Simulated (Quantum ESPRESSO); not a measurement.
# PdPt (R-3m) in Quantum ESPRESSO: equation of state

Aim: energy against volume of PdPt in PBE, for its equilibrium volume and stiffness.

Program: Quantum ESPRESSO 7.5. These are calculated values, not measurements. Logs are shortened: lines on timing, memory, paths and dates and some standing lists are left out, and cuts for length are marked.

## Step 1: The crystal as given

It takes space group R-3m (No. 166, trigonal). The conventional cell has a = 2.767 Å, b = 2.767 Å, c = 13.681 Å, α = 90.00°, β = 90.00°, γ = 120.00°. Pt (site symmetry -3m) is surrounded by 6 Pt at 2.77 Å and 6 Pd at 2.78 Å. Pd (site symmetry -3m) has 6 Pd at 2.77 Å and 6 Pt at 2.78 Å as nearest neighbours.

The cell comes from a database or a generator and needn't be the stable form of this composition.

## Step 2: Single point, PBE, 14.21 Å³/atom

File pw.in:

```
&CONTROL
  calculation = 'scf'
  prefix = 'pwscf'
  outdir = './tmp'
  pseudo_dir = './pseudo'
  tprnfor = .true.
  tstress = .true.
  disk_io = 'nowf'
/
&SYSTEM
  ibrav = 0
  nat = 2
  ntyp = 2
  ecutwfc = 60
  ecutrho = 440
  nbnd = 25
  occupations = 'smearing'
  smearing = 'fd'
  degauss = 0.00367493
/
&ELECTRONS
  conv_thr = 4d-10
  electron_maxstep = 120
  mixing_beta = 0.5
/
ATOMIC_SPECIES
Pt   195.0840 pt_pbe_v1.4.uspp.F.UPF
Pd   106.4200 Pd_ONCV_PBE-1.0.oncvpsp.upf
CELL_PARAMETERS angstrom
   1.3551606941    0.7824023916    4.4672720346
  -1.3551606941    0.7824023916    4.4672720346
   0.0000000000   -1.5648047831    4.4672720346
ATOMIC_POSITIONS crystal
Pt     0.5000000000    0.5000000000    0.5000000000
Pd     0.0000000000    0.0000000000    0.0000000000
K_POINTS automatic
11 11 11 0 0 0
```

Potentials or basis: SSSP 1.3 efficiency PBE.

Run with:

```console
> OMP_NUM_THREADS=1 mpirun -n 2 pw.x -nk 2 -in pw.in > pw.out
```

pw.out:

```text
This program is part of the open-source Quantum ESPRESSO suite
     for quantum simulation of materials; please cite
[... 13 lines left out ...]
     --------------------
     sticks:   dense  smooth     PW     G-vecs:    dense   smooth      PW
     Sum        1541     839    287                29949    12047    2437

     Using Slab Decomposition

     bravais-lattice index     =            0
     lattice parameter (alat)  =       8.9448  a.u.
     unit-cell volume          =     191.7835 (a.u.)^3
     number of atoms/cell      =            2
     number of atomic types    =            2
     number of electrons       =        34.00
     number of Kohn-Sham states=           25
     kinetic-energy cutoff     =      60.0000  Ry
     charge density cutoff     =     440.0000  Ry
     scf convergence threshold =      4.0E-10
     mixing beta               =       0.5000
     number of iterations used =            8  plain     mixing
     Exchange-correlation= PBE
                           (   1   4   3   4   0   0   0)

     celldm(1)=   8.944841  celldm(2)=   0.000000  celldm(3)=   0.000000
     celldm(4)=   0.000000  celldm(5)=   0.000000  celldm(6)=   0.000000

     crystal axes: (cart. coord. in units of alat)
               a(1) = (   0.286297   0.165294   0.943775 )
               a(2) = (  -0.286297   0.165294   0.943775 )
               a(3) = (   0.000000  -0.330587   0.943775 )

     reciprocal axes: (cart. coord. in units 2 pi/alat)
               b(1) = (  1.746437  1.008306  0.353191 )
               b(2) = ( -1.746437  1.008306  0.353191 )
               b(3) = (  0.000000 -2.016612  0.353191 )

     PseudoPot. # 1 for Pt read from file:
     pt_pbe_v1.4.uspp.F.UPF
     Pseudo is Ultrasoft + core correction, Zval = 16.0
     Generated by new atomic code, or converted to UPF format
     Using radial grid of  985 points,  6 beta functions with:
                l(1) =   0
                l(2) =   0
                l(3) =   1
                l(4) =   1
                l(5) =   2
                l(6) =   2
     Q(r) pseudized with  8 coefficients,  rinner =    1.300   1.300   1.300
                                                       1.300   1.300

     PseudoPot. # 2 for Pd read from file:
     Pd_ONCV_PBE-1.0.oncvpsp.upf
     Pseudo is Norm-conserving, Zval = 18.0
     Generated using ONCVPSP code by D. R. Hamann
     Using radial grid of 1410 points,  6 beta functions with:
                l(1) =   0
                l(2) =   0
                l(3) =   1
                l(4) =   1
                l(5) =   2
                l(6) =   2

     atomic species   valence    mass     pseudopotential
     Pt               16.00   195.08400     Pt( 1.00)
     Pd               18.00   106.42000     Pd( 1.00)

     12 Sym. Ops., with inversion, found

   Cartesian axes

     site n.     atom                  positions (alat units)
         1        Pt     tau(   1) = (   0.0000000   0.0000000   1.4156630  )
         2        Pd     tau(   2) = (   0.0000000   0.0000000   0.0000000  )

     number of k points=   146  Fermi-Dirac smearing, width (Ry)=  0.0037

     Number of k-points >= 100: set verbosity='high' to print them.

     Dense  grid:    29949 G-vectors     FFT dimensions: (  60,  60,  60)

     Smooth grid:    12047 G-vectors     FFT dimensions: (  45,  45,  45)

     Initial potential from superposition of free atoms

     starting charge      33.4996, renormalised to      34.0000

     negative rho (up, down):  1.864E-01 0.000E+00
     Starting wfcs are   22 randomized atomic wfcs +    3 random wfcs

     Self-consistent Calculation

     iteration #  1     ecut=    60.00 Ry     beta= 0.50
     Davidson diagonalization with overlap
     ethr =  1.00E-02,  avg # of iterations =  4.6

     negative rho (up, down):  1.735E-01 0.000E+00

     total energy              =    -463.09211338 Ry
     estimated scf accuracy    <       1.66051115 Ry

     iteration #  2     ecut=    60.00 Ry     beta= 0.50
     Davidson diagonalization with overlap
     ethr =  4.88E-03,  avg # of iterations =  2.1

     negative rho (up, down):  1.763E-01 0.000E+00

     total energy              =    -463.10213686 Ry
     estimated scf accuracy    <       7.21961572 Ry

     iteration #  3     ecut=    60.00 Ry     beta= 0.50
     Davidson diagonalization with overlap
     ethr =  4.88E-03,  avg # of iterations =  2.0

     negative rho (up, down):  1.762E-01 0.000E+00

     total energy              =    -463.89255301 Ry
     estimated scf accuracy    <       0.03525651 Ry

     iteration #  4     ecut=    60.00 Ry     beta= 0.50
     Davidson diagonalization with overlap
     ethr =  1.04E-04,  avg # of iterations =  2.6

     negative rho (up, down):  1.760E-01 0.000E+00

     total energy              =    -463.89742158 Ry
     estimated scf accuracy    <       0.00467921 Ry

     iteration #  5     ecut=    60.00 Ry     beta= 0.50
     Davidson diagonalization with overlap
     ethr =  1.38E-05,  avg # of iterations =  3.0

     negative rho (up, down):  1.758E-01 0.000E+00

     total energy              =    -463.89777836 Ry
     estimated scf accuracy    <       0.00806552 Ry

     iteration #  6     ecut=    60.00 Ry     beta= 0.50
     Davidson diagonalization with overlap
     ethr =  1.38E-05,  avg # of iterations =  1.0

     negative rho (up, down):  1.758E-01 0.000E+00

     total energy              =    -463.89865318 Ry
     estimated scf accuracy    <       0.00034465 Ry

     iteration #  7     ecut=    60.00 Ry     beta= 0.50
     Davidson diagonalization with overlap
     ethr =  1.01E-06,  avg # of iterations =  1.7

     negative rho (up, down):  1.759E-01 0.000E+00

     total energy              =    -463.89869079 Ry
     estimated scf accuracy    <       0.00001843 Ry

     iteration #  8     ecut=    60.00 Ry     beta= 0.50
     Davidson diagonalization with overlap
     ethr =  5.42E-08,  avg # of iterations =  1.5

     negative rho (up, down):  1.759E-01 0.000E+00

     total energy              =    -463.89869328 Ry
     estimated scf accuracy    <       0.00000210 Ry

     iteration #  9     ecut=    60.00 Ry     beta= 0.50
     Davidson diagonalization with overlap
     ethr =  6.17E-09,  avg # of iterations =  1.9

     negative rho (up, down):  1.759E-01 0.000E+00

     total energy              =    -463.89869346 Ry
     estimated scf accuracy    <       0.00000005 Ry

     iteration # 10     ecut=    60.00 Ry     beta= 0.50
     Davidson diagonalization with overlap
     ethr =  1.42E-10,  avg # of iterations =  3.7

     negative rho (up, down):  1.759E-01 0.000E+00

     total energy              =    -463.89869348 Ry
     estimated scf accuracy    <          2.9E-09 Ry

     iteration # 11     ecut=    60.00 Ry     beta= 0.50
     Davidson diagonalization with overlap
     ethr =  8.45E-12,  avg # of iterations =  1.5

     negative rho (up, down):  1.759E-01 0.000E+00

     total energy              =    -463.89869348 Ry
     estimated scf accuracy    <          2.1E-09 Ry

     iteration # 12     ecut=    60.00 Ry     beta= 0.50
     Davidson diagonalization with overlap
     ethr =  6.22E-12,  avg # of iterations =  1.0

     negative rho (up, down):  1.759E-01 0.000E+00

     End of self-consistent calculation

     Number of k-points >= 100: set verbosity='high' to print the bands.

     the Fermi energy is    22.7062 ev

!    total energy              =    -463.89869348 Ry
     estimated scf accuracy    <          9.7E-12 Ry
     smearing contrib. (-TS)   =      -0.00239126 Ry
     internal energy E=F+TS    =    -463.89630222 Ry

     The total energy is F=E-TS. E is the sum of the following terms:
     one-electron contribution =     -88.84877840 Ry
     hartree contribution      =      72.00768837 Ry
     xc contribution           =     -81.85568230 Ry
     ewald contribution        =    -365.19952990 Ry

     convergence has been achieved in  12 iterations

     negative rho (up, down):  1.759E-01 0.000E+00

     Forces acting on atoms (cartesian axes, Ry/au):

     atom    1 type  1   force =    -0.00000000    0.00000000   -0.00000000
     atom    2 type  2   force =     0.00000000   -0.00000000    0.00000000

     Total force =     0.000000     Total SCF correction =     0.000000

     Computing stress (Cartesian axis) and pressure

     negative rho (up, down):  1.759E-01 0.000E+00
          total   stress  (Ry/bohr**3)                   (kbar)     P=      207.42
   0.00146831   0.00000000   0.00000000          216.00        0.00        0.00
  -0.00000000   0.00146831  -0.00000000           -0.00      216.00       -0.00
  -0.00000000  -0.00000000   0.00129350           -0.00       -0.00      190.28

=------------------------------------------------------------------------------=
   JOB DONE.
=------------------------------------------------------------------------------=
```

It took 1.7 min on 2 MPI ranks of Arm Neoverse V2, shared host; peak memory 0.3 GiB.

What came out:

* Free energy: -6311.6633 eV
* Pressure: 20.7 GPa
* Band gap on the k mesh: none (metal or under the smearing width)

## Step 3: Single point, PBE, 14.51 Å³/atom

pw.in, as its differences from that of step 2:

```diff
@@ -29,5 +29,5 @@
 CELL_PARAMETERS angstrom
-   1.3551606941    0.7824023916    4.4672720346
-  -1.3551606941    0.7824023916    4.4672720346
-   0.0000000000   -1.5648047831    4.4672720346
+   1.3647043937    0.7879124491    4.4987327334
+  -1.3647043937    0.7879124491    4.4987327334
+   0.0000000000   -1.5758248982    4.4987327334
 ATOMIC_POSITIONS crystal
```

Potentials or basis: SSSP 1.3 efficiency PBE.

Run with:

```console
> OMP_NUM_THREADS=1 mpirun -n 2 pw.x -nk 2 -in pw.in > pw.out
```

It took 1.7 min on 2 MPI ranks of Arm Neoverse V2, shared host; peak memory 0.32 GiB.

The run converged. Its results:

| Item | Value |
| --- | --- |
| Free energy | -6311.7304 eV |
| Pressure | 14.3 GPa |
| Band gap on the k mesh | none (metal or under the smearing width) |

## Step 4: Single point, PBE, 14.81 Å³/atom

pw.in, as its differences from that of step 3:

```diff
@@ -29,5 +29,5 @@
 CELL_PARAMETERS angstrom
-   1.3647043937    0.7879124491    4.4987327334
-  -1.3647043937    0.7879124491    4.4987327334
-   0.0000000000   -1.5758248982    4.4987327334
+   1.3741164456    0.7933464998    4.5297594568
+  -1.3741164456    0.7933464998    4.5297594568
+   0.0000000000   -1.5866929995    4.5297594568
 ATOMIC_POSITIONS crystal
```

Run with:

```console
> OMP_NUM_THREADS=1 mpirun -n 2 pw.x -nk 2 -in pw.in > pw.out
```

It took 1.8 min on 2 MPI ranks of Arm Neoverse V2, shared host; peak memory 0.32 GiB.

Results (log left out):

```yaml
Free_energy: -6311.7749 eV
Pressure: 8.7 GPa
Band_gap_on_the_k_mesh: none (metal or under the smearing width)
```

## Step 5: Single point, PBE, 15.12 Å³/atom

pw.in, as its differences from that of step 4:

```diff
@@ -29,5 +29,5 @@
 CELL_PARAMETERS angstrom
-   1.3741164456    0.7933464998    4.5297594568
-  -1.3741164456    0.7933464998    4.5297594568
-   0.0000000000   -1.5866929995    4.5297594568
+   1.3834012978    0.7987071117    4.5603668681
+  -1.3834012978    0.7987071117    4.5603668681
+   0.0000000000   -1.5974142234    4.5603668681
 ATOMIC_POSITIONS crystal
```

Run with:

```console
> OMP_NUM_THREADS=1 mpirun -n 2 pw.x -nk 2 -in pw.in > pw.out
```

It took 1.8 min on 2 MPI ranks of Arm Neoverse V2, shared host; peak memory 0.32 GiB.

It converged, with:

```
Free energy            : -6311.7994 eV
Pressure               : 3.8 GPa
Band gap on the k mesh : none (metal or under the smearing width)
```

## Step 6: Single point, PBE, 15.42 Å³/atom

pw.in, as its differences from that of step 5:

```diff
@@ -29,5 +29,5 @@
 CELL_PARAMETERS angstrom
-   1.3834012978    0.7987071117    4.5603668681
-  -1.3834012978    0.7987071117    4.5603668681
-   0.0000000000   -1.5974142234    4.5603668681
+   1.3925631628    0.8039967169    4.5905688534
+  -1.3925631628    0.8039967169    4.5905688534
+   0.0000000000   -1.6079934338    4.5905688534
 ATOMIC_POSITIONS crystal
```

Potentials or basis: SSSP 1.3 efficiency PBE.

Run with:

```console
> OMP_NUM_THREADS=1 mpirun -n 2 pw.x -nk 2 -in pw.in > pw.out
```

Run time: 1.8 min. Hardware: 2 MPI ranks of Arm Neoverse V2, shared host; peak memory 0.34 GiB.

Results (log left out):

| Property | Result |
| --- | --- |
| Free energy | -6311.8064 eV |
| Pressure | -0.6 GPa |
| Band gap on the k mesh | none (metal or under the smearing width) |

## Step 7: Single point, PBE, 15.72 Å³/atom

pw.in, as its differences from that of step 6:

```diff
@@ -29,5 +29,5 @@
 CELL_PARAMETERS angstrom
-   1.3925631628    0.8039967169    4.5905688534
-  -1.3925631628    0.8039967169    4.5905688534
-   0.0000000000   -1.6079934338    4.5905688534
+   1.4016060341    0.8092176211    4.6203785773
+  -1.4016060341    0.8092176211    4.6203785773
+   0.0000000000   -1.6184352422    4.6203785773
 ATOMIC_POSITIONS crystal
```

Run with:

```console
> OMP_NUM_THREADS=1 mpirun -n 2 pw.x -nk 2 -in pw.in > pw.out
```

Run time: 1.8 min. Hardware: 2 MPI ranks of Arm Neoverse V2, shared host; peak memory 0.34 GiB.

The run converged. Its results:

```
Free energy            : -6311.7980 eV
Pressure               : -4.4 GPa
Band gap on the k mesh : none (metal or under the smearing width)
```

## Step 8: Single point, PBE, 16.02 Å³/atom

pw.in, as its differences from that of step 7:

```diff
@@ -29,5 +29,5 @@
 CELL_PARAMETERS angstrom
-   1.4016060341    0.8092176211    4.6203785773
-  -1.4016060341    0.8092176211    4.6203785773
-   0.0000000000   -1.6184352422    4.6203785773
+   1.4105337018    0.8143720124    4.6498085337
+  -1.4105337018    0.8143720124    4.6498085337
+   0.0000000000   -1.6287440249    4.6498085337
 ATOMIC_POSITIONS crystal
```

Potentials or basis: SSSP 1.3 efficiency PBE.

Run with:

```console
> OMP_NUM_THREADS=1 mpirun -n 2 pw.x -nk 2 -in pw.in > pw.out
```

pw.out:

```text
This program is part of the open-source Quantum ESPRESSO suite
     for quantum simulation of materials; please cite
[... 13 lines left out ...]
     --------------------
     sticks:   dense  smooth     PW     G-vecs:    dense   smooth      PW
     Sum        1663     903    307                33683    13579    2701

     Using Slab Decomposition

     bravais-lattice index     =            0
     lattice parameter (alat)  =       9.3103  a.u.
     unit-cell volume          =     216.2665 (a.u.)^3
     number of atoms/cell      =            2
     number of atomic types    =            2
     number of electrons       =        34.00
     number of Kohn-Sham states=           25
     kinetic-energy cutoff     =      60.0000  Ry
     charge density cutoff     =     440.0000  Ry
     scf convergence threshold =      4.0E-10
     mixing beta               =       0.5000
     number of iterations used =            8  plain     mixing
     Exchange-correlation= PBE
                           (   1   4   3   4   0   0   0)

     celldm(1)=   9.310335  celldm(2)=   0.000000  celldm(3)=   0.000000
     celldm(4)=   0.000000  celldm(5)=   0.000000  celldm(6)=   0.000000

     crystal axes: (cart. coord. in units of alat)
               a(1) = (   0.286297   0.165294   0.943775 )
               a(2) = (  -0.286297   0.165294   0.943775 )
               a(3) = (   0.000000  -0.330587   0.943775 )

     reciprocal axes: (cart. coord. in units 2 pi/alat)
               b(1) = (  1.746437  1.008306  0.353191 )
               b(2) = ( -1.746437  1.008306  0.353191 )
               b(3) = (  0.000000 -2.016612  0.353191 )
[... 36 lines left out ...]
         1        Pt     tau(   1) = (   0.0000000  -0.0000000   1.4156630  )
         2        Pd     tau(   2) = (   0.0000000   0.0000000   0.0000000  )

     number of k points=   146  Fermi-Dirac smearing, width (Ry)=  0.0037

     Number of k-points >= 100: set verbosity='high' to print them.

     Dense  grid:    33683 G-vectors     FFT dimensions: (  64,  64,  64)

     Smooth grid:    13579 G-vectors     FFT dimensions: (  45,  45,  45)

     Initial potential from superposition of free atoms

     starting charge      33.4996, renormalised to      34.0000

     negative rho (up, down):  1.860E-01 0.000E+00
     Starting wfcs are   22 randomized atomic wfcs +    3 random wfcs

     Self-consistent Calculation

     iteration #  1     ecut=    60.00 Ry     beta= 0.50
     Davidson diagonalization with overlap
     ethr =  1.00E-02,  avg # of iterations =  4.6

     negative rho (up, down):  1.727E-01 0.000E+00
[... 94 lines left out ...]
     iteration # 12     ecut=    60.00 Ry     beta= 0.50
     Davidson diagonalization with overlap
     ethr =  2.07E-12,  avg # of iterations =  1.7

     negative rho (up, down):  1.756E-01 0.000E+00

     End of self-consistent calculation

     Number of k-points >= 100: set verbosity='high' to print the bands.

     the Fermi energy is    19.3189 ev

!    total energy              =    -463.90698594 Ry
     estimated scf accuracy    <          1.1E-11 Ry
     smearing contrib. (-TS)   =      -0.00288605 Ry
     internal energy E=F+TS    =    -463.90409989 Ry

     The total energy is F=E-TS. E is the sum of the following terms:
     one-electron contribution =    -110.45515285 Ry
     hartree contribution      =      79.04753294 Ry
     xc contribution           =     -81.63350677 Ry
     ewald contribution        =    -350.86297321 Ry

     convergence has been achieved in  12 iterations

     negative rho (up, down):  1.756E-01 0.000E+00

     Forces acting on atoms (cartesian axes, Ry/au):

     atom    1 type  1   force =     0.00000000    0.00000000    0.00000000
     atom    2 type  2   force =     0.00000000    0.00000000    0.00000000

     Total force =     0.000000     Total SCF correction =     0.000000

     Computing stress (Cartesian axis) and pressure

     negative rho (up, down):  1.756E-01 0.000E+00
          total   stress  (Ry/bohr**3)                   (kbar)     P=      -77.32
  -0.00051103   0.00000000   0.00000000          -75.18        0.00        0.00
   0.00000000  -0.00051103  -0.00000000            0.00      -75.18       -0.00
   0.00000000  -0.00000000  -0.00055481            0.00       -0.00      -81.62

=------------------------------------------------------------------------------=
   JOB DONE.
=------------------------------------------------------------------------------=
```

Run time: 1.7 min. Hardware: 2 MPI ranks of Arm Neoverse V2, shared host; peak memory 0.34 GiB.

What came out:

- Free energy: -6311.7761 eV
- Pressure: -7.7 GPa
- Band gap on the k mesh: none (metal or under the smearing width)

## Step 9: Equation of state, PBE

Potentials or basis: SSSP 1.3 efficiency PBE.

This step only gathers the single runs of the series.

Results:

| Item | Value |
| --- | --- |
| Equilibrium volume | 15.40 Å³/atom |
| Bulk modulus at fixed shape and positions | 209 GPa |
| Pressure derivative of the bulk modulus | 5.6 |

Energy against volume, from the lowest point:
```tsv
volume (Å³/atom)	energy (meV/atom)
14.210	71.56
14.512	37.99
14.814	15.76
15.117	3.50
15.419	0.00
15.721	4.20
16.024	15.15
```

Caveat: the cell was scaled at fixed shape and fractional positions, which overstates the stiffness of a crystal with free parameters, most of all of layers and chains.
